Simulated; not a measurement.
Level of theory: DFT PBE, scalar-relativistic, plane waves, PAW. All cells share a 420 eV cutoff and Γ-centred k meshes spaced at most about 0.3 Å⁻¹ (about 0.25 or finer for metals, 2π included). No spin polarisation.

Temperature and zero-point effects are left out.

Question: Order these relaxed structures of Ni3N by energy, lowest first, with the energy over the lowest of them.
A.

```cif
data_structure
_symmetry_space_group_name_H-M 'P6_3/m'
_symmetry_Int_Tables_number 176
_cell_length_a 4.9146
_cell_length_b 4.9146
_cell_length_c 3.9144
_cell_angle_alpha 90.000
_cell_angle_beta 90.000
_cell_angle_gamma 120.000
_cell_volume 81.88
loop_
_atom_site_label
_atom_site_type_symbol
_atom_site_symmetry_multiplicity
_atom_site_Wyckoff_symbol
_atom_site_fract_x
_atom_site_fract_y
_atom_site_fract_z
_atom_site_occupancy
Ni1 Ni 6 h 0.66518 0.97396 0.25000 1
N1 N 2 d 0.66667 0.33333 0.25000 1
```

B.

```cif
data_structure
_symmetry_space_group_name_H-M 'Fm-3m'
_symmetry_Int_Tables_number 225
_cell_length_a 5.4121
_cell_length_b 5.4121
_cell_length_c 5.4121
_cell_angle_alpha 90.000
_cell_angle_beta 90.000
_cell_angle_gamma 90.000
_cell_volume 158.53
loop_
_atom_site_label
_atom_site_type_symbol
_atom_site_symmetry_multiplicity
_atom_site_Wyckoff_symbol
_atom_site_fract_x
_atom_site_fract_y
_atom_site_fract_z
_atom_site_occupancy
Ni1 Ni 8 c 0.25000 0.25000 0.75000 1
Ni2 Ni 4 a 0.00000 0.00000 0.00000 1
N1 N 4 b 0.50000 0.00000 0.00000 1
```

Answer: A (0 meV/atom), B (588 meV/atom). Forms: A P6_3/m; B BiF3 (D0_3) type, Fm-3m. Counting Ni atoms around N (those within 1.25 times the shortest such distance or 1.15 times the sum of covalent radii; a plus sign parts nearer from farther groups; the shortest distance is added where it is long for a bond): A has N 3; B has N 8+6 from 2.3 Å. Both come from invented guesses. The lowest form computed isn't among them: it has space group P6_322 (No. 182), 9.9 Å³/atom, is reached from a Materials Project cell and lies 0.35 eV/atom below the best shown. Even the lowest of the cells shown lies +0.40 eV/atom against the elements.

A magnetic state wasn't ruled out in cells without spin, among them P6_3/m. Cells relaxed within their symmetry can be saddle points. Some types were kept out of the candidates beforehand, so the set may lack a known form.
